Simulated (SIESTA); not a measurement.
## VO2 under changes of volume

One of the cells (10.281 Å³/atom); the others are scaled copies at fixed shape and fractional positions:

```
V O
1.0
     5.43648    0.00000    0.00000
     0.00000    4.50496    0.00000
    -2.03680    0.00000    5.03763
V O
4 8
Direct
  0.24917 0.00422 0.24518
  0.75083 0.50422 0.25482
  0.75083 0.99578 0.75482
  0.24917 0.49578 0.74518
  0.40081 0.29863 0.10095
  0.59919 0.79863 0.39905
  0.59919 0.70137 0.89905
  0.40081 0.20137 0.60095
  0.10015 0.79831 0.90094
  0.89985 0.29831 0.59906
  0.89985 0.20169 0.09906
  0.10015 0.70169 0.40094
```

The cell is a database's computed one.

| Property | Result |
| --- | --- |
| Program | SIESTA 5.4.2 |
| Functional | PBE |
| Potentials or basis | SG15 1.2 (PBE files) or PseudoDojo by element |
| Basis | DZP (energy shift 0.002 Ry) |
| Grid cutoff | 800 Ry |
| Energy shift | 0.002 Ry |
| k mesh | 4 × 4 × 4 |
| Occupations | fermi-dirac, width 0.05 eV |
| Spin | collinear spin, ferromagnetic start |
| Starting moments | [2.0, 2.0, 2.0, 2.0, 0.0, 0.0, 0.0, 0.0, 0.0, 0.0, 0.0, 0.0] μB |

| volume (Å³/atom) | energy over the lowest point (meV/atom) | pressure (GPa) | largest force (eV/Å) |
| --- | --- | --- | --- |
| 9.665 | 11.49 | 9.9 | 0.412 |
| 9.870 | 2.40 | 4.6 | 0.386 |
| 10.076 | 0.00 | -0.6 | 0.357 |
| 10.281 | 4.04 | -5.4 | 0.322 |
| 10.487 | 13.71 | -9.4 | 0.300 |
| 10.693 | 28.14 | -12.9 | 0.293 |
| 10.898 | ? | ? | ? |

What does the run at 10.898 Å³/atom give?

Energy over the lowest point 47.00 meV/atom; pressure -16.2 GPa; largest force 0.302 eV/Å.

Worked out: A Birch-Murnaghan fit of order 3 (a polynomial in V^(-2/3)) to the other rows has its minimum at 10.04 Å³/atom with B0 = V·E''(V) = 242 GPa and B' = 4.7 at fixed shape and positions, which overstates the stiffness. It gives 47.01 meV/atom at 10.898 Å³/atom, against the run's 47.00, and -dE/dV = -16.3 GPa, against -16.2.

Energies are extrapolated to zero smearing.

Caveats: semicore shells carry a single zeta, which can move pressures by several GPa and volumes by a few percent; the basis of atomic orbitals isn't converged, which shifts pressures, moduli and gaps.

Cost: 7 timed runs behind this (PBE single point; inputs of 12 atoms) needed 6.9 to 8.4 min of wall time each (median 7.5 min), on one thread of Arm Neoverse V1. Launch command of the longest: `siesta VO2.fdf > VO2.out 2>&1`. The hosts were shared, so the times are rough.
